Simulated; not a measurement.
Crystal: BaO2.

```
Ba O
1.0
    -1.90080    1.90080    3.38930
     1.90080   -1.90080    3.38930
     1.90080    1.90080   -3.38930
Ba O
1 2
Cartesian
  0.0000 0.0000 0.0000
  0.0000 0.0000 4.1302
  0.0000 0.0000 2.6484
```

Program: an electronic-structure code. Alike in all runs: task single point; level HSE06 form with a typed share of exact exchange; potentials or basis built-in PAW; no spin polarisation; cell as given; k mesh 5 × 5 × 5; cutoff (eV) 420; smearing fermi-dirac 0.05 eV; the mesh is coarse, so values aren't converged.

Q: Order these runs on this cell by their band gap on the k mesh, lowest first.
A. share of exact exchange 0.4
B. share of exact exchange 0.25
C. share of exact exchange 0.3
D. share of exact exchange 0.5

A: B (4.00 eV), C (4.33 eV), A (5.00 eV), D (5.68 eV).

Caveats: all runs use coarse meshes; odd divisions of the mesh miss points on the zone boundary, where band edges often lie, so the gap on the mesh can be too wide; spin-orbit coupling is left out, which moves the levels of the heavy elements; forces of over 1 eV/Å show positions far from the minimum, so gaps and moduli don't describe the material at rest (some runs).

A k mesh can miss the band edges.

Run times: 4 timed runs behind this (inputs of 3 atoms) took 24 to 28 s of wall time each, on 2 threads of Intel Xeon Platinum 8488C (Sapphire Rapids). Launch command: `dft run input.yaml --threads 2 --pin off --max-ram 5632MiB --backend cpu --events-out ev --progress --plain --runs-dir out`. The hosts were shared with other jobs. The program was a development build.
